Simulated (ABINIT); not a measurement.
A calculation with ABINIT 10.8.3 (patched build) of PIr2 (ASE script, structure typed inline):

File run.py:

```python
import json, os
import numpy as np
from ase.units import GPa
from ase.calculators.abinit import Abinit, AbinitProfile
from ase import Atoms

atoms = Atoms(['Ir', 'Ir', 'P'],
              cell=[[0.0, 2.7675, 2.7675], [2.7675, 0.0, 2.7675], [2.7675, 2.7675, 0.0]],
              scaled_positions=[[0.75, 0.75, 0.75], [0.25, 0.25, 0.25], [0.0, 0.0, 0.0]],
              pbc=True)

profile = AbinitProfile(command='abinit', pp_paths=[os.path.abspath('pseudos')])
params = dict(
    pps='pawxml', xc='PBE',
    ecut=544.2277,
    pawecutdg=1088.4554,
    kptopt=1,
    ngkpt=[8, 8, 8],
    nshiftk=1,
    shiftk=[0.0, 0.0, 0.0],
    ixc=11,
    nband=22,
    occopt=3,
    tsmear=0.05,
    nstep=100,
    tolvrs=1e-09,
    prtwf=0,
    prtden=0,
)

atoms.calc = Abinit(profile=profile, directory='run', **params)
energy = atoms.get_potential_energy()
forces = atoms.get_forces()
stress = atoms.get_stress()
print(f'energy {energy:.6f} eV')
print('forces (eV/A)')
print(np.round(forces, 5))
print('stress (GPa, Voigt, tension positive)', np.round(stress / GPa, 4))
json.dump(dict(energy=energy, forces=forces.tolist(), stress=stress.tolist(), cell=atoms.cell.tolist(), frac=atoms.get_scaled_positions(wrap=False).tolist()), open('results.json', 'w'))
```

Potentials or basis: JTH PAW PBE v2.0.

Command:

```console
$ python run.py
```

Write the same calculation in another form: native input, structure typed inline.

As run:

File run.abi:

```
# Pseudopotentials
pp_dirpath "./"
pseudos "Ir.GGA_PBE-JTH.xml, P.GGA_PBE-JTH.xml"

# Structure
acell 3*1.0 Angstrom
rprim
     0.0000000000     2.7675000000     2.7675000000
     2.7675000000     0.0000000000     2.7675000000
     2.7675000000     2.7675000000     0.0000000000
ntypat 2
znucl 77 15
natom 3
typat 1 1 2
xred
     0.7500000000     0.7500000000     0.7500000000
     0.2500000000     0.2500000000     0.2500000000
     0.0000000000     0.0000000000     0.0000000000

# Plane-wave basis
ecut 20.0
pawecutdg 40.0

# k points
kptopt 1
ngkpt 8 8 8
nshiftk 1
shiftk 0.0 0.0 0.0

# Exchange and correlation
ixc 11

# Bands and occupations
nband 22
occopt 3
tsmear 0.05 eV

# SCF cycle
nstep 100
tolvrs 1.0e-9

# Output
iomode 3
prtwf 0
prteig 0
prtebands 0
prtden 1
prtvha 1
prtvclmb 1
prtpot 1
```

Potentials or basis: JTH PAW PBE v2.0.

The run is started by

```bash
$ abinit run.abi > log 2>&1
```

Both were run:

|  | ASE script, structure typed inline | native input, structure typed inline |
| --- | --- | --- |
| Pressure | 8.3 GPa | 8.3 GPa |
| Band gap on the k mesh | none (metal or under the smearing width) | none (metal or under the smearing width) |
| Valence electrons inside the program's atomic spheres | Ir 13.76; P 1.54 | Ir 13.76; P 1.54 |

Keys that steer only the numerical path or the files written may differ.

Run times: two timed runs behind this (PBE single point; inputs of 3 atoms) took 37 s of wall time each, on one thread of Arm Neoverse V1. The hosts were shared with other jobs.
